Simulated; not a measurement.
## Sensitivity of the gradients in V₂O₅ to the input

Cell: a Materials Project structure (computed, not necessarily an observed phase).

```cif
data_V2O5
_symmetry_space_group_name_H-M 'C2/c'
_symmetry_Int_Tables_number 15
_cell_length_a 12.0512
_cell_length_b 4.7243
_cell_length_c 5.3924
_cell_angle_alpha 90.000
_cell_angle_beta 103.645
_cell_angle_gamma 90.000
loop_
_atom_site_label
_atom_site_type_symbol
_atom_site_symmetry_multiplicity
_atom_site_Wyckoff_symbol
_atom_site_fract_x
_atom_site_fract_y
_atom_site_fract_z
V V 8 f 0.3571 0.7403 0.7527
O5 O 8 f 0.3900 0.0602 0.5176
O9 O 8 f 0.2034 0.0702 0.1316
O13 O 4 e 0.5000 0.6148 0.7500
```

One atom of each set is listed; the run and its k-mesh use a cell of 14 atoms with edges of 6.47, 6.47, 5.39 Å.

Reference run. The numbers come from a DFT calculation (PBE, plane waves and PAW (field gradients read without the response of the frozen cores, which leaves them typically 4 to 6 % off), scalar-relativistic, 420 eV cutoff, Γ-centred 6×6×5 k-points, Fermi–Dirac smearing 0.02 eV).

Problem. The input is changed as follows: `scf.occupations.width`: 0.02 → 0.2; `scf.initial_density.chi_scale`: not typed → 0.0; `basis.ecutwfc`: not typed → 44.1 Ry. What happens to V_zz (10²¹ V/m²) and η?

Solution. 

```csv
site,V_zz reference,η reference,V_zz changed,η changed
V,3.90,0.53,3.88,0.51
O5,1.70,0.78,1.69,0.76
O9,-4.68,0.49,-4.59,0.50
O13,3.78,0.90,3.74,0.89
```

The largest change of V_zz is on O9, from -4.68 to -4.59. In per cent, |V_zz| changes by 0 on V, -2 to 0 on O (all sites that start above 0.5). SCF iterations: 9 and 10. In the changed run the smearing of 0.20 eV is wide against a gap of 1.2 eV, yet the gradients stay close to the reference.

On the reference run: At this cell the PBE pressure is -6 GPa, so with PBE the cell would shrink if it were relaxed. The entry's cell may itself be off. The largest force is 1.2 eV/Å, so the atoms aren't at the calculated equilibrium and relaxing them would move these values.

Timing: of two timed runs behind this (inputs of 14 atoms), the shorter needed 21 s of wall time and the longer 38 s, on one thread of Intel Xeon 6975P-C (Granite Rapids). Launch command: `dft run input.yaml --threads 1 --pin off --max-ram 3072MiB --backend cpu --events-out ev --progress --plain --runs-dir out`. The hosts were shared, and the program was a development build.
